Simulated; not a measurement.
# Te2W: the cell at several levels of theory, part 2 of 3

Plane waves. The steps go on from the part before.

## 3. r2SCAN+rVV10: cell and atoms

It starts from the cell of step 2.

input.yaml

```yaml
crystal:
  lattice:
    - [3.4998983346, 0.0, 0.0]
    - [-1.7499491673, 3.0310008684, 0.0]
    - [0.0, 0.0, 13.7428106924]
  atoms:
    - { symbol: Te, position: [0.3333333333, 0.6666666667, 0.8828370503] }
    - { symbol: Te, position: [0.6666666667, 0.3333333333, 0.1171629497] }
    - { symbol: Te, position: [0.6666666667, 0.3333333333, 0.3828370503] }
    - { symbol: Te, position: [0.3333333333, 0.6666666667, 0.6171629497] }
    - { symbol: W, position: [0.3333333333, 0.6666666667, 0.25] }
    - { symbol: W, position: [0.6666666667, 0.3333333333, 0.75] }
kpoints:
  mp_grid: { grid: [12, 12, 2] }
hamiltonian:
  xc: r2scan
  dispersion: rvv10
scf:
  occupations: { method: fermi_dirac, width: 0.02 }
relax:
  f_tol: 0.005
  cell: {}
```

Started as:

```
$ dft run input.yaml --threads 4 --pin off --max-ram 5529MiB --backend cpu --events-out ev --progress --plain --runs-dir out
```

Standard output:

```text
Warning: RAYON_NUM_THREADS=4 ignored (pool sized by the plan → 4); use --threads N
Engine: dft, aarch64-unknown-linux-gnu
Pseudopotentials: kind: paw
Pseudopotential: Te, paw, valence charge 16, recommended cutoff 500 eV (meta_gga), Te.paw
Pseudopotential: W, paw, valence charge 14, recommended cutoff 500 eV (meta_gga), W.paw
Functional definition: r2SCAN+rVV10
  parameter k0 = 0.174
  parameter k1 = 0.065
  parameter a1 = 4.9479
  exchange = r2scan_x(k0 = k0, k1 = k1, a1 = a1)
  correlation = r2scan_c + rvv10(11.95, 0.0093)
Crystal: 6 atoms, lattice volume = 145.786 Å³
Basis set: ecut = 500 eV, 3699 PW (Γ), exchange–correlation on 120×120×480 points (64 copies of the dense FFT grid, shifted against one another)
Bands: 56, of which v1, the nominal top of the filled ones, is band 46 counted from 1 (45 counted from 0)
Symmetry: 24 space group operations
Space group: P63/mmc (ITA 194), of the structure as read, at distance tolerance 5.3e-5 Å
k-points: 38 of 288
Non-local potential: Te, projectors of the file, l = 0: 2, l = 1: 2, l = 2: 2, l = 3: 2
Non-local potential: W, projectors of the file, l = 0: 3, l = 1: 2, l = 2: 2, l = 3: 1
PAW form: soft (Blöchl's): semilocal exchange-correlation on the pseudo side does not see the compensation charge
rVV10 density: all electrons in the spheres
PAW frozen core: Te, regenerated for the run's functional (the file was generated under x = pbe(κ = 0.804, μ = 0.2195149727645171), c = pbe(β = 0.06672455060314922))
PAW frozen core: W, regenerated for the run's functional (the file was generated under x = pbe(κ = 0.804, μ = 0.2195149727645171), c = pbe(β = 0.06672455060314922))
PAW one-centre angular grid: Te, 590 points (default); XC on 160 Gauss nodes
PAW one-centre angular grid: W, 590 points (default); XC on 160 Gauss nodes
Initial density: superposition of atomic densities (neutral atoms: chi_scale 0, normalization atom), corrected by the library's trained network
Initial wavefunctions: pseudopotential atomic-orbital guess
Functional: x = r2scan, c = r2scan + rvv10(b = 11.95, C = 0.0093); τ floored in thin density (d = 2e-4 eV/Å³)
SCF iter   1: F=—  HF=-48760.597168 eV  |F-HF|=—  |Δ(HF+E_count)|=         —  Δρ=5.08e-3  dr2=1.52e-2  dr2_τ=6.90e-2  ethr=1.77e-3  ⟨swp⟩=7.7  Hψ=9296  notcnv=0  defer=3
preconditioner: auto → Resta (q_TF=auto, 2.527 Å⁻¹)  ε∞=6.0  [insulator: Δε(μ)=0.831 eV  Ē_g=8.224 eV  σ=0.020 eV  W_gap=1.00  n_scr=52 (ndim 8)  ℏωp=18.5 eV  f_vac=0.013  D(μ)=0.00/eV (n_scr^D=0)  ε∞_Penn≈6.0]
SCF iter   2: F=—  HF=-48760.718377 eV  |F-HF|=—  |Δ(HF+E_count)|=   1.21e-1  Δρ=3.31e-3  dr2=9.14e-3  dr2_τ=4.41e-4  ethr=1.65e-5  ⟨swp⟩=3.0  Hψ=4683  notcnv=0  defer=110
SCF iter   3: F=—  HF=-48760.726815 eV  |F-HF|=—  |Δ(HF+E_count)|=   8.44e-3  Δρ=1.40e-3  dr2=1.69e-3  dr2_τ=3.04e-4  ethr=9.94e-6  ⟨swp⟩=2.1  Hψ=2827  notcnv=0  defer=72
automatic band count: iteration 3 solves 55 bands in place of 56: the levels show a gap, and the empty bands left out lie too high to hold charge; the band table lists the bands solved (type scf.n_extra_bands for more)
SCF iter   4: F=—  HF=-48760.728402 eV  |F-HF|=—  |Δ(HF+E_count)|=   1.59e-3  Δρ=1.68e-4  dr2=4.62e-5  dr2_τ=1.58e-5  ethr=1.83e-6  ⟨swp⟩=2.0  Hψ=3953  notcnv=0  defer=72
SCF iter   5: F=—  HF=-48760.728491 eV  |F-HF|=—  |Δ(HF+E_count)|=   8.92e-5  Δρ=6.06e-5  dr2=6.67e-6  dr2_τ=1.88e-7  ethr=5.02e-8  ⟨swp⟩=2.0  Hψ=3462  notcnv=0  defer=72
SCF iter   6: F=—  HF=-48760.728493 eV  |F-HF|=—  |Δ(HF+E_count)|=   1.84e-6  Δρ=1.61e-5  dr2=5.07e-7  dr2_τ=1.50e-8  ethr=7.25e-9  ⟨swp⟩=2.0  Hψ=2534  notcnv=0  defer=72
SCF iter   7: F=-48760.728493 eV  HF=-48760.728493 eV  |F-HF|=3.44e-9  |Δ(HF+E_count)|=   1.71e-7  Δρ=4.04e-6  dr2=3.28e-8  dr2_τ=2.06e-9  ethr=1.09e-10  ⟨swp⟩=5.1  Hψ=7104  notcnv=0
SCF 1 converged in 7 iterations: F = -48760.728493 eV  dr2 = 3.28e-8
relax step   1: F+E_penalty+E_count = -48760.72849314 eV  Δ(F+E_penalty+E_count) = +0.000e0 eV  max|allowed force component| = 3.247e-1 eV/Å  Δτ_max = 0.0000 Å  P = +1.237 GPa  Ω = 145.786 Å³  (7 SCF iters, dr2 threshold 1.00e-7 eV, accepted)
Crystal: 6 atoms, lattice volume = 163.515 Å³
Basis set: ecut = 500 eV, 4205 PW (Γ), exchange–correlation on 120×120×480 points (64 copies of the dense FFT grid, shifted against one another)
rVV10 density: all electrons in the spheres
Initial density: handed on by an earlier stage of this run
Initial wavefunctions: those handed on with the density
iter 1 solved again at ethr=2.00e-4 eV; its pass at ethr=3.10e-3 eV (dr2=1.84e-1 eV) is discarded
SCF iter   1: F=—  HF=-48757.827268 eV  |F-HF|=—  |Δ(HF+E_count)|=         —  Δρ=1.06e-2  dr2=1.86e-1  dr2_τ=1.74e0  ethr=2.00e-4  ⟨swp⟩=1.8  Hψ=10683  notcnv=0
automatic band count: iteration 1 solves 53 bands in place of 56: the levels show a gap, and the empty bands left out lie too high to hold charge; the band table lists the bands solved (type scf.n_extra_bands for more)
preconditioner: auto → Resta (q_TF=auto, 2.479 Å⁻¹)  ε∞=6.8  [insulator: Δε(μ)=0.238 eV  Ē_g=7.221 eV  σ=0.020 eV  W_gap=0.99  n_scr=52 (ndim 8)  ℏωp=17.4 eV  f_vac=0.091  D(μ)=0.01/eV (n_scr^D=0)  ε∞_Penn≈6.8]
SCF iter   2: F=—  HF=-48760.515770 eV  |F-HF|=—  |Δ(HF+E_count)|=    2.69e0  Δρ=6.25e-3  dr2=9.47e-2  dr2_τ=9.13e-3  ethr=2.00e-4  ⟨swp⟩=3.9  Hψ=4346  notcnv=0
SCF iter   3: F=—  HF=-48760.511495 eV  |F-HF|=—  |Δ(HF+E_count)|=   4.28e-3  Δρ=4.01e-3  dr2=2.62e-2  dr2_τ=3.79e-4  ethr=1.03e-4  ⟨swp⟩=2.1  Hψ=2561  notcnv=0  defer=63
SCF iter   4: F=—  HF=-48760.513684 eV  |F-HF|=—  |Δ(HF+E_count)|=   2.19e-3  Δρ=1.15e-3  dr2=3.92e-3  dr2_τ=9.86e-5  ethr=2.85e-5  ⟨swp⟩=3.8  Hψ=4331  notcnv=0  defer=63
SCF iter   5: F=—  HF=-48760.513105 eV  |F-HF|=—  |Δ(HF+E_count)|=   5.80e-4  Δρ=6.31e-4  dr2=1.27e-3  dr2_τ=2.78e-5  ethr=4.26e-6  ⟨swp⟩=2.8  Hψ=3468  notcnv=0  defer=63
SCF iter   6: F=—  HF=-48760.513022 eV  |F-HF|=—  |Δ(HF+E_count)|=   8.28e-5  Δρ=2.09e-4  dr2=9.91e-5  dr2_τ=1.09e-6  ethr=1.39e-6  ⟨swp⟩=2.1  Hψ=2505  notcnv=0  defer=63
SCF iter   7: F=—  HF=-48760.513096 eV  |F-HF|=—  |Δ(HF+E_count)|=   7.45e-5  Δρ=2.79e-5  dr2=2.15e-6  dr2_τ=9.62e-8  ethr=1.08e-7  ⟨swp⟩=2.0  Hψ=3091  notcnv=0  defer=63
SCF iter   8: F=-48760.513097 eV  HF=-48760.513097 eV  |F-HF|=2.60e-7  |Δ(HF+E_count)|=   5.96e-7  Δρ=9.95e-6  dr2=3.75e-7  dr2_τ=3.88e-9  ethr=6.52e-10  ⟨swp⟩=5.0  Hψ=7010  notcnv=0
SCF 2 converged in 8 iterations: F = -48760.513097 eV  dr2 = 3.75e-7
relax step   2: F+E_penalty+E_count = -48760.51309661 eV  Δ(F+E_penalty+E_count) = +2.154e-1 eV  max|allowed force component| = 1.201e0 eV/Å  Δτ_max = 0.1949 Å  P = +1.512 GPa  Ω = 163.515 Å³  energy of the carried Pulay correction = -4.261e-3 eV  (8 SCF iters, dr2 threshold 6.00e-7 eV, rejected (line search))
Crystal: 6 atoms, lattice volume = 152.434 Å³
Basis set: ecut = 500 eV, 3915 PW (Γ), exchange–correlation on 120×120×480 points (64 copies of the dense FFT grid, shifted against one another)
rVV10 density: all electrons in the spheres
iter 1 solved again at ethr=4.97e-5 eV; its pass at ethr=3.10e-3 eV (dr2=4.57e-2 eV) is discarded
SCF iter   1: F=—  HF=-48760.496926 eV  |F-HF|=—  |Δ(HF+E_count)|=         —  Δρ=6.26e-3  dr2=4.96e-2  dr2_τ=6.81e-1  ethr=4.97e-5  ⟨swp⟩=2.1  Hψ=10275  notcnv=0
automatic band count: iteration 1 solves 53 bands in place of 56: the levels show a gap, and the empty bands left out lie too high to hold charge; the band table lists the bands solved (type scf.n_extra_bands for more)
preconditioner: auto → Resta (q_TF=auto, 2.508 Å⁻¹)  ε∞=6.9  [insulator: Δε(μ)=0.940 eV  Ē_g=7.421 eV  σ=0.020 eV  W_gap=1.00  n_scr=52 (ndim 8)  ℏωp=18.0 eV  f_vac=0.018  D(μ)=0.00/eV (n_scr^D=0)  ε∞_Penn≈6.9]
SCF iter   2: F=—  HF=-48760.792163 eV  |F-HF|=—  |Δ(HF+E_count)|=   2.95e-1  Δρ=4.67e-3  dr2=2.95e-2  dr2_τ=5.75e-4  ethr=4.97e-5  ⟨swp⟩=3.7  Hψ=4516  notcnv=0
SCF iter   3: F=—  HF=-48760.795858 eV  |F-HF|=—  |Δ(HF+E_count)|=   3.69e-3  Δρ=1.88e-3  dr2=9.04e-3  dr2_τ=1.44e-3  ethr=3.21e-5  ⟨swp⟩=2.9  Hψ=2999  notcnv=0  defer=1
SCF iter   4: F=—  HF=-48760.796841 eV  |F-HF|=—  |Δ(HF+E_count)|=   9.83e-4  Δρ=5.72e-4  dr2=1.06e-3  dr2_τ=7.09e-5  ethr=9.82e-6  ⟨swp⟩=2.0  Hψ=2788  notcnv=0  defer=1
SCF iter   5: F=—  HF=-48760.796795 eV  |F-HF|=—  |Δ(HF+E_count)|=   4.59e-5  Δρ=3.11e-4  dr2=3.45e-4  dr2_τ=5.39e-6  ethr=1.16e-6  ⟨swp⟩=2.4  Hψ=2464  notcnv=0  defer=1
SCF iter   6: F=—  HF=-48760.796778 eV  |F-HF|=—  |Δ(HF+E_count)|=   1.73e-5  Δρ=1.37e-4  dr2=5.91e-5  dr2_τ=1.28e-6  ethr=3.75e-7  ⟨swp⟩=2.0  Hψ=2186  notcnv=0  defer=1
SCF iter   7: F=—  HF=-48760.796766 eV  |F-HF|=—  |Δ(HF+E_count)|=   1.18e-5  Δρ=3.89e-5  dr2=5.33e-6  dr2_τ=1.00e-7  ethr=6.43e-8  ⟨swp⟩=2.1  Hψ=2541  notcnv=0  defer=1
SCF iter   8: F=—  HF=-48760.796852 eV  |F-HF|=—  |Δ(HF+E_count)|=   8.64e-5  Δρ=1.21e-5  dr2=4.77e-7  dr2_τ=1.20e-8  ethr=5.79e-9  ⟨swp⟩=2.0  Hψ=2547  notcnv=0  defer=1
SCF iter   9: F=—  HF=-48760.796852 eV  |F-HF|=—  |Δ(HF+E_count)|=   2.31e-8  Δρ=3.09e-6  dr2=2.64e-8  dr2_τ=3.89e-10  ethr=5.18e-10  ⟨swp⟩=2.0  Hψ=2473  notcnv=0  defer=1
SCF iter  10: F=—  HF=-48760.796852 eV  |F-HF|=—  |Δ(HF+E_count)|=  2.18e-10  Δρ=2.46e-7  dr2=1.16e-10  dr2_τ=2.45e-12  ethr=2.87e-11  ⟨swp⟩=2.0  Hψ=2660  notcnv=0  defer=1
SCF iter  11: F=-48760.796852 eV  HF=-48760.796852 eV  |F-HF|=2.18e-11  |Δ(HF+E_count)|=  7.28e-12  Δρ=8.50e-8  dr2=1.03e-11  dr2_τ=1.44e-12  ethr=1.00e-12  ⟨swp⟩=5.2  Hψ=7820  notcnv=0
SCF 3 converged in 11 iterations: F = -48760.796852 eV  dr2 = 1.03e-11
relax step   3: F+E_penalty+E_count = -48760.79685231 eV  Δ(F+E_penalty+E_count) = -6.836e-2 eV  max|allowed force component| = 2.272e-2 eV/Å  Δτ_max = 0.0704 Å  P = +0.398 GPa  Ω = 152.434 Å³  energy of the carried Pulay correction = -1.657e-3 eV  (11 SCF iters, accepted)
Crystal: 6 atoms, lattice volume = 153.558 Å³
Basis set: ecut = 500 eV, 3939 PW (Γ), exchange–correlation on 120×120×480 points (64 copies of the dense FFT grid, shifted against one another)
rVV10 density: all electrons in the spheres
iter 1 solved again at ethr=5.38e-7 eV; its pass at ethr=3.10e-3 eV (dr2=4.95e-4 eV) is discarded
SCF iter   1: F=—  HF=-48760.792324 eV  |F-HF|=—  |Δ(HF+E_count)|=         —  Δρ=5.16e-4  dr2=5.54e-4  dr2_τ=7.01e-3  ethr=5.38e-7  ⟨swp⟩=3.0  Hψ=10893  notcnv=0
automatic band count: iteration 1 solves 53 bands in place of 56: the levels show a gap, and the empty bands left out lie too high to hold charge; the band table lists the bands solved (type scf.n_extra_bands for more)
preconditioner: auto → Resta (q_TF=auto, 2.505 Å⁻¹)  ε∞=6.9  [insulator: Δε(μ)=1.037 eV  Ē_g=7.396 eV  σ=0.020 eV  W_gap=1.00  n_scr=52 (ndim 8)  ℏωp=18.0 eV  f_vac=0.026  D(μ)=0.00/eV (n_scr^D=0)  ε∞_Penn≈6.9]
SCF iter   2: F=—  HF=-48760.798765 eV  |F-HF|=—  |Δ(HF+E_count)|=   6.44e-3  Δρ=4.44e-4  dr2=3.88e-4  dr2_τ=1.84e-5  ethr=5.38e-7  ⟨swp⟩=2.2  Hψ=4024  notcnv=0
SCF iter   3: F=—  HF=-48760.798758 eV  |F-HF|=—  |Δ(HF+E_count)|=   6.30e-6  Δρ=2.28e-4  dr2=5.25e-5  dr2_τ=8.48e-6  ethr=4.22e-7  ⟨swp⟩=2.0  Hψ=2292  notcnv=0
SCF iter   4: F=—  HF=-48760.798780 eV  |F-HF|=—  |Δ(HF+E_count)|=   2.15e-5  Δρ=6.05e-5  dr2=1.17e-5  dr2_τ=8.78e-7  ethr=5.70e-8  ⟨swp⟩=2.5  Hψ=3343  notcnv=0
SCF iter   5: F=—  HF=-48760.798781 eV  |F-HF|=—  |Δ(HF+E_count)|=   8.17e-7  Δρ=3.09e-5  dr2=4.00e-6  dr2_τ=3.62e-8  ethr=1.27e-8  ⟨swp⟩=2.0  Hψ=2184  notcnv=0
SCF iter   6: F=-48760.798780 eV  HF=-48760.798780 eV  |F-HF|=1.21e-7  |Δ(HF+E_count)|=   2.44e-7  Δρ=8.06e-6  dr2=2.12e-7  dr2_τ=3.91e-9  ethr=6.52e-10  ⟨swp⟩=3.9  Hψ=7145  notcnv=0
SCF 4 converged in 6 iterations: F = -48760.798780 eV  dr2 = 2.12e-7
relax step   4: F+E_penalty+E_count = -48760.79878021 eV  Δ(F+E_penalty+E_count) = -1.928e-3 eV  max|allowed force component| = 1.274e-2 eV/Å  Δτ_max = 0.0102 Å  P = +0.145 GPa  Ω = 153.558 Å³  energy of the carried Pulay correction = -1.930e-3 eV  (6 SCF iters, dr2 threshold 6.00e-7 eV, accepted)
Crystal: 6 atoms, lattice volume = 154.102 Å³
rVV10 density: all electrons in the spheres
iter 1 solved again at ethr=1.63e-7 eV; its pass at ethr=3.10e-3 eV (dr2=1.50e-4 eV) is discarded
SCF iter   1: F=—  HF=-48760.797688 eV  |F-HF|=—  |Δ(HF+E_count)|=         —  Δρ=2.34e-4  dr2=1.74e-4  dr2_τ=1.38e-3  ethr=1.63e-7  ⟨swp⟩=3.0  Hψ=9806  notcnv=0
automatic band count: iteration 1 solves 53 bands in place of 56: the levels show a gap, and the empty bands left out lie too high to hold charge; the band table lists the bands solved (type scf.n_extra_bands for more)
preconditioner: auto → Resta (q_TF=auto, 2.504 Å⁻¹)  ε∞=6.9  [insulator: Δε(μ)=1.039 eV  Ē_g=7.390 eV  σ=0.020 eV  W_gap=1.00  n_scr=52 (ndim 8)  ℏωp=17.9 eV  f_vac=0.027  D(μ)=0.00/eV (n_scr^D=0)  ε∞_Penn≈6.9]
SCF iter   2: F=—  HF=-48760.798923 eV  |F-HF|=—  |Δ(HF+E_count)|=   1.23e-3  Δρ=1.98e-4  dr2=8.87e-5  dr2_τ=6.76e-6  ethr=1.63e-7  ⟨swp⟩=2.1  Hψ=3733  notcnv=0
SCF iter   3: F=—  HF=-48760.798920 eV  |F-HF|=—  |Δ(HF+E_count)|=   3.65e-6  Δρ=1.15e-4  dr2=1.52e-5  dr2_τ=6.79e-7  ethr=9.64e-8  ⟨swp⟩=2.0  Hψ=2226  notcnv=0
SCF iter   4: F=—  HF=-48760.798925 eV  |F-HF|=—  |Δ(HF+E_count)|=   4.78e-6  Δρ=3.12e-5  dr2=4.48e-6  dr2_τ=2.27e-7  ethr=1.65e-8  ⟨swp⟩=2.0  Hψ=3251  notcnv=0
SCF iter   5: F=—  HF=-48760.798924 eV  |F-HF|=—  |Δ(HF+E_count)|=   2.11e-7  Δρ=1.34e-5  dr2=7.41e-7  dr2_τ=5.65e-9  ethr=4.87e-9  ⟨swp⟩=2.0  Hψ=2171  notcnv=0
SCF iter   6: F=-48760.798924 eV  HF=-48760.798924 eV  |F-HF|=2.23e-8  |Δ(HF+E_count)|=   3.85e-8  Δρ=3.58e-6  dr2=4.00e-8  dr2_τ=1.04e-9  ethr=1.64e-10  ⟨swp⟩=3.8  Hψ=7112  notcnv=0
SCF 5 converged in 6 iterations: F = -48760.798924 eV  dr2 = 4.00e-8
relax step   5: F+E_penalty+E_count = -48760.79892426 eV  Δ(F+E_penalty+E_count) = -1.441e-4 eV  max|allowed force component| = 3.311e-3 eV/Å  Δτ_max = 0.0042 Å  P = -0.020 GPa  Ω = 154.102 Å³  energy of the carried Pulay correction = -2.061e-3 eV  (6 SCF iters, dr2 threshold 1.51e-7 eV, accepted)
rVV10 density: all electrons in the spheres
Initial wavefunctions: pseudopotential atomic-orbital guess (no wavefunctions were taken with the density)
iter 1 solved again at ethr=1.13e-7 eV; its pass at ethr=3.10e-3 eV (dr2=1.04e-4 eV) is discarded
SCF iter   1: F=—  HF=-48760.801067 eV  |F-HF|=—  |Δ(HF+E_count)|=         —  Δρ=1.19e-4  dr2=1.97e-6  dr2_τ=2.14e-5  ethr=1.13e-7  ⟨swp⟩=3.9  Hψ=14979  notcnv=0
preconditioner: auto → Resta (q_TF=auto, 2.504 Å⁻¹)  ε∞=5.9  [insulator: Δε(μ)=1.038 eV  Ē_g=8.130 eV  σ=0.020 eV  W_gap=1.00  n_scr=52 (ndim 8)  ℏωp=17.9 eV  f_vac=0.027  D(μ)=0.00/eV (n_scr^D=0)  ε∞_Penn≈5.9]
SCF iter   2: F=—  HF=-48760.801204 eV  |F-HF|=—  |Δ(HF+E_count)|=   1.37e-4  Δρ=6.18e-5  dr2=5.44e-7  dr2_τ=1.41e-6  ethr=2.14e-9  ⟨swp⟩=2.0  Hψ=3715  notcnv=0
SCF iter   3: F=—  HF=-48760.801215 eV  |F-HF|=—  |Δ(HF+E_count)|=   1.05e-5  Δρ=4.23e-6  dr2=5.16e-9  dr2_τ=4.22e-9  ethr=5.91e-10  ⟨swp⟩=2.0  Hψ=3800  notcnv=0
SCF iter   4: F=—  HF=-48760.801215 eV  |F-HF|=—  |Δ(HF+E_count)|=   2.20e-8  Δρ=6.99e-7  dr2=6.97e-10  dr2_τ=1.52e-10  ethr=5.60e-12  ⟨swp⟩=2.1  Hψ=3832  notcnv=0
SCF iter   5: F=—  HF=-48760.801215 eV  |F-HF|=—  |Δ(HF+E_count)|=   1.31e-9  Δρ=3.44e-7  dr2=4.74e-10  dr2_τ=4.20e-11  ethr=1.00e-12  ⟨swp⟩=2.0  Hψ=2812  notcnv=0
SCF iter   6: F=-48760.801215 eV  HF=-48760.801215 eV  |F-HF|=0.00e0  |Δ(HF+E_count)|=  1.46e-11  Δρ=1.05e-7  dr2=2.02e-11  dr2_τ=2.58e-12  ethr=1.00e-12  ⟨swp⟩=4.0  Hψ=7490  notcnv=0
SCF 6 converged in 6 iterations: F = -48760.801215 eV  dr2 = 2.02e-11
relax step   6: F+E_penalty+E_count = -48760.80121458 eV  Δ(F+E_penalty+E_count) = -2.290e-3 eV  max|allowed force component| = 3.357e-3 eV/Å  Δτ_max = 0.0000 Å  P = -0.012 GPa  Ω = 154.102 Å³  stress off target by 1.75e-2 GPa  SCF on the basis re-selected at this cell (its energy is not comparable with the rows above)  (6 SCF iters)
basis re-selected at this cell: Δ(F+E_penalty+E_count) = -2.290e-3 eV, ΔP = +0.008 GPa vs the last step (what re-selecting the basis moved, of the pressure what is left beyond the Pulay correction that the steps carried, after the strain that the cell walked since its last selection, with what the two solves' SCF thresholds leave and, on support functions, any second-order correction that the steps lacked; it is no measure of the basis error at this ecutwfc). This SCF's stress stands 1.75e-2 GPa from its target on what of the cell is left free (relax.cell.stress_tol is 5.00e-2 GPa) and its largest allowed force component is 3.36e-3 eV/Å (relax.f_tol is 5.00e-3 eV/Å): within both
SCF converged after 6 iterations
Free energy (F): -48760.801215 eV
Harris-Foulkes:  -48760.801215 eV  (|F-HF|=0.00e0)
Internal energy: -48760.801215 eV  (E = F + TS)
E sigma→0 (E₀):  -48760.801215 eV
Fermi energy:    12.823440 eV
--- Per-component energies (eV) ---
  E_band       = -1325.856999
  E_kinetic    = 1626.626945
  E_local      = -7335.653597  (includes V_loc(G=0)·N_el)
  E_nonlocal   = -1235.289070
  E_hartree    = 4183.262062
  E_xc         = -945.654134
  E_vxc        = -965.481508  (∫ρ·V_xc dr)
  E_paw        = -35934.879985  (= ΣΔE_a)
  E_vpaw       = -1836.562007  (= ΣTr[D̂ρ^β])
  E_aug_tail   = 0.000013  (compensation charges beyond the density's cutoff)
  E_vtau       = 53.977914  (kinetic-family band-sum trace: ∫τ·v_τ [+ j·A + Jᵃ·Aᵃ] dr)
  E_ewald      = -9119.176972
  E_core_change = -0.036476  (= ΣΔE_core)
  E_smearing   = -0.000000  (= −TS)
  E_closure    = -0.000000  (closes the sum)
  Σ components = -48760.801215   (vs F -48760.801215, Δ=0.00e0)
--- Forces (eV/Å), atoms counted from 1 ---
  atom   1  Te     0.00000000     0.00000000    -0.00335732
  atom   2  Te    -0.00000000    -0.00000000     0.00335732
  atom   3  Te    -0.00000000    -0.00000000    -0.00335732
  atom   4  Te     0.00000000     0.00000000     0.00335732
  atom   5  W      0.00000000     0.00000000     0.00000000
  atom   6  W      0.00000000    -0.00000000    -0.00000000
  max |Σ_I F_I| component: 8.10e-18 eV/Å
--- Stress (GPa, compression-positive) ---
       -0.017497      -0.000000      -0.000000
        0.000000      -0.017497      -0.000000
       -0.000000      -0.000000      -0.000845
  P = ⅓ Tr σ = -0.0119 GPa (-0.119 kbar)
--- Relaxed structure (5 steps of the walk, 4 accepted, 1 SCFs on fresh bases) ---
  F+E_penalty+E_count = -48760.80121458 eV   max|allowed force component| = 3.357e-3 eV/Å   (the final SCF, on the basis selected at the relaxed cell)
  cell:  # Å, volume = 154.1021 Å³
    - [3.539191394167195, 2.668183286093623e-36, -4.2690932577497966e-35]
    - [-1.7695956970835975, 3.065029656204055, -5.259739795797485e-35]
    - [-1.6763155629324272e-34, -3.3526311258648544e-34, 14.205934534082635]
  atoms:
    - { symbol: Te, position: [0.33333333333333337, 0.6666666666666667, 0.876668886271786] }
    - { symbol: Te, position: [0.6666666666666666, 0.33333333333333337, 0.12333111372821434] }
    - { symbol: Te, position: [0.6666666666666666, 0.33333333333333337, 0.3766688862717857] }
    - { symbol: Te, position: [0.33333333333333337, 0.6666666666666667, 0.6233311137282143] }
    - { symbol: W, position: [0.33333333333333337, 0.6666666666666667, 0.25] }
    - { symbol: W, position: [0.6666666666666666, 0.33333333333333337, 0.7500000000000001] }
```

Wall time 48 s (4 threads of Arm Neoverse V2, shared host); peak memory 1.2 GiB.

The steps:

| step | energy change (meV/atom) | largest force (eV/Å) | pressure (GPa) | volume (Å³/atom) |
| --- | --- | --- | --- | --- |
| 1 | 0.0 | 0.3247 | 1.24 | 24.298 |
| 2* | 35.9 | 1.2006 | 1.51 | 27.253 |
| 3 | -11.4 | 0.0227 | 0.40 | 25.406 |
| 4 | -11.7 | 0.0127 | 0.15 | 25.593 |
| 5 | -11.7 | 0.0033 | -0.02 | 25.684 |
| 6 | -12.1 | 0.0034 | -0.01 | 25.684 |

A star marks a trial step that the optimiser took back.

Step 6 solves the same cell on a plane-wave basis chosen anew, so the energy can jump there without a move.

The table lists every geometry solved, with passes on a fresh basis, whose energies don't compare exactly with the rows above.

```
                         before     after   change
                a (Å)     3.500     3.539  +1.12 %
                c (Å)    13.743    14.206  +3.37 %
     volume (Å³/atom)    24.298    25.684  +5.70 %
shortest distance (Å)     2.723     2.723  -0.02 %
          space group  P6_3/mmc  P6_3/mmc     same
```

(Continued in part 3 of 3.)
